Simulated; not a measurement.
## AlP: a jump of Si

These are results of DFT PBEsol, scalar-relativistic, plane waves, PAW, not measurements. Run with 420 eV cutoff, 2×2×2 k-mesh, Gaussian smearing of 0.02 eV, no spin polarisation.

Host crystal, relaxed:

```cif
data_structure
_symmetry_space_group_name_H-M 'P 1'
_symmetry_Int_Tables_number 1
_cell_length_a 3.8617
_cell_length_b 3.8617
_cell_length_c 6.3396
_cell_angle_alpha 90.000
_cell_angle_beta 90.000
_cell_angle_gamma 120.000
_cell_volume 81.87
loop_
_atom_site_label
_atom_site_type_symbol
_atom_site_fract_x
_atom_site_fract_y
_atom_site_fract_z
_atom_site_occupancy
Al1 Al 0.33333 0.66667 0.00009 1
Al2 Al 0.66667 0.33333 0.50009 1
P1 P 0.33333 0.66667 0.37491 1
P2 P 0.66667 0.33333 0.87491 1
```

In a supercell of 32 host sites, Si trades places with a neighbouring Al vacancy, moving 3.86 Å between the relaxed ends. Climbing-image nudged elastic band at fixed cell with images 0 (start) to 4 (end), the path measured over all atoms, converged to 0.05 eV/Å; the order of the saddle wasn't checked, and the small cell leaves errors of about a tenth of an eV.

Supercell rows in host cell vectors: 2 2 0; 0 -2 0; 0 0 -2. Si was set at (0.333, 0.667, 0.000) of the host cell.

At the relaxed start Si has 2 P at 2.27 Å, 1 P at 2.29 Å, 1 P at 2.32 Å.

(1) How high is the barrier, and where does the atom pass?

## Answers

(1) 1.05 eV at image 1, where Si has 1 P at 2.27 Å, 1 P at 2.28 Å, 1 P at 2.47 Å, 1 P at 3.13 Å. An image lies below the start, so the start isn't the lowest place along this path.

Cost: 1 run of about 12 core-minutes, on AMD EPYC 9R45 (Zen 5) (shared hosts).